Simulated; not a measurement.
# SrHgO2: the cost of one run

Program: an electronic-structure code. These are calculated values, not measurements.

### 1 Starting point

The structure is trigonal, space group R-3m (No. 166). The conventional cell has a = 3.848 Å, b = 3.848 Å, c = 19.125 Å, α = 90.00°, β = 90.00°, γ = 120.00°. Sr (site symmetry -3m) has 6 O at 2.53 Å as nearest neighbours. Around Hg (site symmetry -3m) lie 2 O at 1.98 Å. O (site symmetry 3m) is surrounded by 1 Hg at 1.98 Å and 3 Sr at 2.53 Å.

Coordinates:

```
CELL_PARAMETERS angstrom
1.92403 1.11084 6.37516
-1.92403 1.11084 6.37516
0.00000 -2.22167 6.37516
ATOMIC_POSITIONS crystal
Sr 0.50000 0.50000 0.50000
Hg 0.00000 0.00000 0.00000
O 0.10368 0.10368 0.10368
O 0.89632 0.89632 0.89632
```

The structure comes from the Materials Project (structure only).

### 2 Another functional, on a distorted cell: LDA

The change: strain xx, yy, zz, yz, xz, xy = +4.2, +4.2, +1.2, +0.0, +0.0, +0.0 %; atoms moved by 0.25 Å root mean square, at most 0.35 Å.

Contents of input.yaml:

```yaml
crystal:
  lattice:
    - [2.0056432772, 1.1579586859, 6.4543378959]
    - [-2.0056432772, 1.1579586859, 6.4543378959]
    - [0.0, -2.315917372, 6.4543378959]
  atoms:
    - { symbol: Sr, position: [0.5, 0.5, 0.5] }
    - { symbol: Hg, position: [0.0, 0.0, 0.0] }
    - { symbol: O, position: [0.0851934376, 0.0851934376, 0.0851934376] }
    - { symbol: O, position: [0.9148065624, 0.9148065624, 0.9148065624] }
basis:
  ecutwfc: 420
kpoints:
  mp_grid: { grid: [9, 9, 9] }
hamiltonian:
  xc: lda
scf:
  occupations: { method: gaussian, width: 0.02 }
output:
  forces: true
  stress: true
  eigenvalues: true
```

Started as:

```sh
> dft run input.yaml --threads 1 --pin off --max-ram 1331MiB --backend cpu --events-out ev --progress --plain --runs-dir out
```

What time and memory should one allow on 1 thread of an x86-64 CPU, shared host?

About 21 s, with a peak of 0.45 GiB.
